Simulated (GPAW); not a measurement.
# BaHg in GPAW: the effect of functional

The system is BaHg.

```
Hg Ba
1.0
     4.17876    0.00000    0.00000
     0.00000    4.17876    0.00000
     0.00000    0.00000    4.17876
Hg Ba
1 1
Direct
  0.50000 0.50000 0.50000
  0.00000 0.00000 0.00000
```

The cell comes from a database or a generator and needn't be the stable form of this composition.

Alike in all runs:

* Program: GPAW 26.7.0
* Task: band structure
* Cutoff: 600 eV
* Basis: pw
* k mesh: 7 × 7 × 7
* Occupations: fermi-dirac, width 0.05 eV
* Spin: no spin polarisation

**Question.** One run gave: pressure -1.2 GPa. Which functional did it use?
A. r2SCAN
B. PBEsol
C. BLYP
D. RPBE
E. revPBE

**Answer.** B.

| functional | potentials or basis | pressure (GPa) |
| --- | --- | --- |
| LDA | the program's PAW data sets (release 1.2.1) made for this functional | -2.5 |
| PBEsol | PAW data sets generated in the run's folder for this functional | -1.2 |
| RPBE | the program's PAW data sets (release 1.2.1) made for this functional | 2.3 |
| revPBE | the program's PAW data sets (release 1.2.1) made for this functional | 1.9 |
| BLYP | PAW data sets generated in the run's folder for this functional | 2.8 |
| r2SCAN | GPAW PAW data sets (gpaw-data 1.2.1) | 0.2 |

Caveats: the PAW data sets were made with another functional, which shifts forces and pressure a little (some runs).

Runs at the PBE level aren't shown here.

Wall-clock times with 2 atoms in the input: BLYP band structure, 54 s; LDA band structure, 55 s; PBEsol band structure, 57 s; RPBE band structure, 58 s; revPBE band structure, 59 s; r2SCAN band structure, 2.3 min. They ran on one thread of Intel Xeon Platinum 8488C (Sapphire Rapids). Each time covers all that its run computed. The hosts were shared with other jobs.
